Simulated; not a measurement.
# TiSe (P4/nmm): reference runs

Reference runs on TiSe: the cell as given and a disturbed copy.

Program: an electronic-structure code. These are calculated values, not measurements. Logs are shortened: lines on timing, memory, paths and dates and some standing lists are left out, and cuts for length are marked.

## (1) The crystal as given

It takes space group P4/nmm (No. 129, tetragonal). Conventional cell: a = 4.178 Å, b = 4.178 Å, c = 5.984 Å, α = 90.00°, β = 90.00°, γ = 90.00°. Se (site symmetry 4mm) has 4 Ti at 2.53 Å as nearest neighbours. Around Ti (site symmetry -4m2) lie 4 Se at 2.53 Å.

The cell comes from a database or a generator and needn't be the stable form of this composition.

## (2) Single point, PBE

Input file input.yaml:

```yaml
crystal:
  lattice:
    - [4.178357, 0.0, 0.0]
    - [0.0, 4.178357, 0.0]
    - [0.0, 0.0, 5.984423]
  atoms:
    - { symbol: Se, position: [0.0, 0.5, 0.760556] }
    - { symbol: Se, position: [0.5, 0.0, 0.239444] }
    - { symbol: Ti, position: [0.0, 0.0, 0.0] }
    - { symbol: Ti, position: [0.5, 0.5, 0.0] }
hamiltonian:
  xc: pbe
  pseudopotentials: { kind: paw }
kpoints:
  mp_grid: { grid: [7, 7, 5] }
scf:
  occupations: { method: fermi_dirac, width: 0.05 }
output:
  forces: true
  stress: true
  eigenvalues: true
```

Potentials or basis: built-in PAW.

On the command line:

```sh
> dft run input.yaml --threads 2 --pin off --max-ram 5120MiB --backend cpu --events-out ev --progress --plain --runs-dir out
```

The program printed:

```text
Warning: RAYON_NUM_THREADS=2 ignored (pool sized by the plan → 2); use --threads N
Engine: dft, x86_64-unknown-linux-gnu
Pseudopotentials: kind: paw
Pseudopotential: Se, paw, valence charge 16, recommended cutoff 420 eV (normal), Se.paw
Pseudopotential: Ti, paw, valence charge 12, recommended cutoff 420 eV (normal), Ti.paw
Functional definition: PBE
  parameter kappa = 0.804
  parameter beta = 0.06672455060314922
  exchange = pbe_x(kappa = kappa, mu = beta*pi^2/3)
  correlation = pbe_c(beta = beta)
Crystal: 4 atoms, lattice volume = 104.480 Å³
Basis set: ecut = 420 eV, 1989 PW (Γ), exchange–correlation on 60×60×90 points (8 copies of the dense FFT grid, shifted against one another)
Bands: 34, of which v1, the nominal top of the filled ones, is band 28 counted from 1 (27 counted from 0)
Symmetry: 16 space group operations
Space group: P4/nmm (ITA 129), of the structure as read, at distance tolerance 4.7e-5 Å
k-points: 30 of 245
Non-local potential: Se, projectors of the file, l = 0: 2, l = 1: 2, l = 2: 3, l = 3: 1
Non-local potential: Ti, projectors of the file, l = 0: 3, l = 1: 2, l = 2: 3, l = 3: 1
PAW form: soft (Blöchl's): semilocal exchange-correlation on the pseudo side does not see the compensation charge
PAW one-centre angular grid: Se, 590 points (default); XC on 64 Gauss nodes
PAW one-centre angular grid: Ti, 590 points (default); XC on 64 Gauss nodes
Initial density: superposition of atomic densities (neutral atoms: chi_scale 0, normalization atom), corrected by the library's trained network
Initial wavefunctions: pseudopotential atomic-orbital guess
Functional: x = pbe(κ = 0.804, μ = 0.2195149727645171), c = pbe(β = 0.06672455060314922)
SCF iter   1: F=—  HF=-15940.857255 eV  |F-HF|=—  |Δ(HF+E_count)|=         —  Δρ=3.28e-3  dr2=9.56e-3  ethr=1.77e-3  ⟨swp⟩=5.7  Hψ=3928  notcnv=0
preconditioner: auto → LDOS  [metal: Δε(μ)=0.005 eV  Ē_g=6.484 eV  σ=0.050 eV  W_gap=0.02  n_scr=28 (ndim 8)  ℏωp=16.2 eV  f_vac=0.188  D(μ)=3.88/eV (n_scr^D=36)  β→1.0]
SCF iter   2: F=—  HF=-15940.859355 eV  |F-HF|=—  |Δ(HF+E_count)|=   2.10e-3  Δρ=1.26e-3  dr2=1.75e-3  ethr=1.71e-5  ⟨swp⟩=2.5  Hψ=2067  notcnv=0
SCF iter   3: F=—  HF=-15940.859177 eV  |F-HF|=—  |Δ(HF+E_count)|=   1.78e-4  Δρ=5.52e-4  dr2=3.90e-4  ethr=3.12e-6  ⟨swp⟩=2.1  Hψ=1984  notcnv=0
SCF iter   4: F=—  HF=-15940.859090 eV  |F-HF|=—  |Δ(HF+E_count)|=   8.72e-5  Δρ=1.76e-4  dr2=3.78e-5  ethr=6.96e-7  ⟨swp⟩=2.0  Hψ=1319  notcnv=0
SCF iter   5: F=—  HF=-15940.858969 eV  |F-HF|=—  |Δ(HF+E_count)|=   1.21e-4  Δρ=3.54e-5  dr2=2.09e-6  ethr=6.75e-8  ⟨swp⟩=2.9  Hψ=1977  notcnv=0
SCF iter   6: F=—  HF=-15940.858969 eV  |F-HF|=—  |Δ(HF+E_count)|=   5.94e-7  Δρ=8.75e-6  dr2=1.15e-7  ethr=3.73e-9  ⟨swp⟩=2.0  Hψ=1799  notcnv=0
SCF iter   7: F=-15940.858969 eV  HF=-15940.858969 eV  |F-HF|=3.40e-9  |Δ(HF+E_count)|=   1.54e-8  Δρ=2.09e-6  dr2=4.65e-9  ethr=1.79e-10  ⟨swp⟩=4.2  Hψ=3224  notcnv=0
SCF 1 converged in 7 iterations: F = -15940.858969 eV  dr2 = 4.65e-9
SCF converged after 7 iterations
Free energy (F): -15940.858969 eV
Harris-Foulkes:  -15940.858969 eV  (|F-HF|=3.40e-9)
Internal energy: -15940.826905 eV  (E = F + TS)
E sigma→0 (E₀):  -15940.842937 eV
Entropy (-TS):   -0.032063 eV (-8.016 meV/atom)
Fermi energy:    7.970514 eV
--- Per-component energies (eV) ---
  E_band       = -1251.109918
  E_kinetic    = 784.180512
  E_local      = -8451.358314  (includes V_loc(G=0)·N_el)
  E_nonlocal   = -1172.997222
  E_hartree    = 3967.571120
  E_xc         = -403.704826
  E_vxc        = -440.698875  (∫ρ·V_xc dr)
  E_paw        = -5919.064703  (= ΣΔE_a)
  E_vpaw       = 94.619025  (= ΣTr[D̂ρ^β])
  E_aug_tail   = -0.000936  (compensation charges beyond the density's cutoff)
  E_ewald      = -4745.452538
  E_smearing   = -0.032063  (= −TS)
  E_closure    = -0.000000  (closes the sum)
  Σ components = -15940.858969   (vs F -15940.858969, Δ=0.00e0)
--- Forces (eV/Å), atoms counted from 1 ---
  atom   1  Se     0.00000000     0.00000000     0.00235044
  atom   2  Se     0.00000000     0.00000000    -0.00235044
  atom   3  Ti     0.00000000     0.00000000     0.00000000
  atom   4  Ti     0.00000000     0.00000000     0.00000000
  max |Σ_I F_I| component: 4.34e-19 eV/Å
--- Stress (GPa, compression-positive) ---
       -0.221467       0.000000       0.000000
        0.000000      -0.221467       0.000000
        0.000000       0.000000       0.035547
  P = ⅓ Tr σ = -0.1358 GPa (-1.358 kbar)
--- Band table (eV; the first three rows and the last of 30) ---
  k-point 0: bands = ["-49.2089", "-49.1387", "-40.2127", "-40.2127", "-40.2123", "-40.2123", "-40.2096", "-40.2095", "-40.2055", "-40.2043", "-40.1927", "-40.1926", "-25.6912", "-25.6049", "-25.5343", "-25.5343", "-25.2508", "-25.2508", "-6.0964", "-5.4678", "2.9397", "4.0814", "4.1371", "4.1371", "4.6058", "4.6058", "6.6469", "8.7118", "8.7870", "9.0492", "9.3854", "9.7207", "9.7207", "10.1485"]
  k-point 1: bands = ["-49.2089", "-49.1387", "-40.2127", "-40.2127", "-40.2123", "-40.2123", "-40.2096", "-40.2095", "-40.2055", "-40.2042", "-40.1927", "-40.1926", "-25.6913", "-25.6050", "-25.5343", "-25.5343", "-25.2508", "-25.2508", "-6.0580", "-5.5112", "3.0140", "3.9312", "4.0800", "4.0800", "4.6733", "4.6733", "6.6477", "8.6247", "8.7537", "9.0851", "9.7419", "9.7419", "9.9936", "10.1467"]
  k-point 2: bands = ["-49.2089", "-49.1387", "-40.2127", "-40.2127", "-40.2124", "-40.2124", "-40.2096", "-40.2095", "-40.2055", "-40.2042", "-40.1927", "-40.1926", "-25.6913", "-25.6050", "-25.5343", "-25.5343", "-25.2508", "-25.2508", "-5.9782", "-5.5991", "3.2301", "3.5976", "4.0083", "4.0083", "4.7618", "4.7618", "6.6490", "8.5073", "8.8254", "9.2797", "9.7832", "9.7832", "10.1432", "10.8231"]
  k-point 29: bands = ["-49.1749", "-49.1715", "-40.2124", "-40.2124", "-40.2115", "-40.2115", "-40.2095", "-40.2095", "-40.2051", "-40.2051", "-40.1928", "-40.1928", "-25.6469", "-25.6424", "-25.5901", "-25.5767", "-25.2351", "-25.2208", "-5.4504", "-5.4321", "2.9680", "3.0582", "4.1357", "4.1930", "4.8096", "4.8187", "7.2557", "7.3095", "7.6726", "7.6843", "9.0636", "9.1958", "9.3826", "9.4688"]
```

Wall time 6 s (2 threads of Intel Xeon at 2.50GHz (Skylake/Cascade Lake), shared host); peak memory 0.44 GiB.

Results:

```yaml
Free_energy: -15940.8590 eV
Pressure: -0.1 GPa
Band_gap_on_the_k_mesh: none (metal or under the smearing width)
```

Forces on the atoms (eV/Å):
```
Se   0.000  0.000  0.002
Se   0.000  0.000 -0.002
Ti   0.000  0.000  0.000
Ti   0.000  0.000  0.000
```

Stress tensor (GPa, compression positive):
```
-0.22  0.00  0.00
 0.00 -0.22  0.00
 0.00  0.00  0.04
```

Caveat: this functional lacks dispersion, which binds the layers, so the pressure and a relaxed spacing across them are unreliable.

## (3) Single point, PBE (atoms moved at random, drawn with an rms of 0.05 Å)

Input file input.yaml:

```yaml
crystal:
  lattice:
    - [4.178357, 0.0, 0.0]
    - [0.0, 4.178357, 0.0]
    - [0.0, 0.0, 5.984423]
  atoms:
    - { symbol: Se, position: [0.002987, 0.50395, 0.760976] }
    - { symbol: Se, position: [0.492744, -0.004748, 0.236949] }
    - { symbol: Ti, position: [-0.001624, -0.000186, 0.003863] }
    - { symbol: Ti, position: [0.500825, 0.502985, 0.005702] }
hamiltonian:
  xc: pbe
  pseudopotentials: { kind: paw }
kpoints:
  mp_grid: { grid: [7, 7, 5] }
scf:
  occupations: { method: fermi_dirac, width: 0.05 }
output:
  forces: true
  stress: true
  eigenvalues: true
```

Potentials or basis: built-in PAW.

On the command line:

```sh
> dft run input.yaml --threads 2 --pin off --max-ram 5120MiB --backend cpu --events-out ev --progress --plain --runs-dir out
```

Run time: 30 s. Hardware: 2 threads of Intel Xeon at 2.50GHz (Skylake/Cascade Lake), shared host; peak memory 0.61 GiB.

It converged, with:

```
Free energy            : -15940.8387 eV
Pressure               : 0.2 GPa
Largest force          : 0.534 eV/Å
Band gap on the k mesh : none (metal or under the smearing width)
```

Forces in eV/Å, atoms in the order of the input:
```
Se  -0.081 -0.129  0.205
Se   0.219  0.292  0.389
Ti  -0.151  0.153 -0.257
Ti   0.013 -0.315 -0.337
```

Stress tensor (GPa, compression positive):
```
-0.04 -0.02  0.63
-0.02  0.34  0.90
 0.63  0.90  0.40
```

Levels at points of the mesh, in eV from the Fermi level:
```
           k point  band 25  band 26  band 27  band 28  band 29  band 30  band 31  band 32
(0.00, 0.00, 0.00)    -3.38    -3.37    -1.34     0.74     0.80     1.11     1.44     1.75
```
